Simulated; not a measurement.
Level of theory: DFT PBE, scalar-relativistic, plane waves, PAW, and for the lanthanide a 4f-in-core norm-conserving potential. Settings: cutoff 690 eV, Γ-centred meshes spaced at most about 0.3 Å⁻¹, and about 0.25 Å⁻¹ or finer for metals (2π included), Gaussian smearing. No spin polarisation.

Each guess is relaxed in cell and atoms at zero pressure, on a coarse mesh first where it starts far from rest and then on a converged one. The steps can't lower the symmetry of the start, but it can rise. Energies are static (0 K, no zero-point motion).

This guess for TmN isn't its lowest structure:

```cif
data_structure
_symmetry_space_group_name_H-M 'P 1'
_symmetry_Int_Tables_number 1
_cell_length_a 3.2392
_cell_length_b 3.2392
_cell_length_c 3.2392
_cell_angle_alpha 90.000
_cell_angle_beta 90.000
_cell_angle_gamma 90.000
_cell_volume 33.99
loop_
_atom_site_label
_atom_site_type_symbol
_atom_site_fract_x
_atom_site_fract_y
_atom_site_fract_z
_atom_site_occupancy
Tm1 Tm 0.00000 0.00000 0.00000 1
N1 N 0.50000 0.50000 0.50000 1
```

Task: What does it relax into?

Result: Pm-3m at 17.0 Å³/atom → Pm-3m (caesium chloride type) at 12.7 Å³/atom. Conventional cell: a = 2.942 Å. Around Tm lie 8 N at 2.55 Å and 6 Tm at 2.94 Å; N has 8 Tm at 2.55 Å and 6 N at 2.94 Å.

```
Tm N
1.0
     2.94161    0.00000    0.00000
     0.00000    2.94161    0.00000
     0.00000    0.00000    2.94161
Tm N
1 1
Cartesian
  0.0000 0.0000 0.0000
  1.4708 1.4708 1.4708
```

Task: Compare it with the lowest TmN structure at this level.

Result: It lies 0.99 eV/atom above the lowest of the 3 forms computed, a structure that the Crystallography Open Database (COD) lists, of the rock salt type. Space group Fm-3m (No. 225), cubic, a = 4.799 Å. Around Tm lie 6 N at 2.40 Å; around N lie 6 Tm at 2.40 Å. That form has 13.8 Å³/atom and a gap of 0.14 eV on its mesh; the guess's end has none. Counting N atoms around Tm (those within 1.25 times the shortest such distance or 1.15 times the sum of covalent radii, 1.27 where that leaves under three), the guess's end has Tm 8 and the lowest form has Tm 6.

Kohn–Sham gaps at this level usually fall short of measured ones. Some types were kept out of the candidates beforehand, so the set may lack a known form.

The lanthanide is trivalent by construction, without f bands, f moments or other valences.
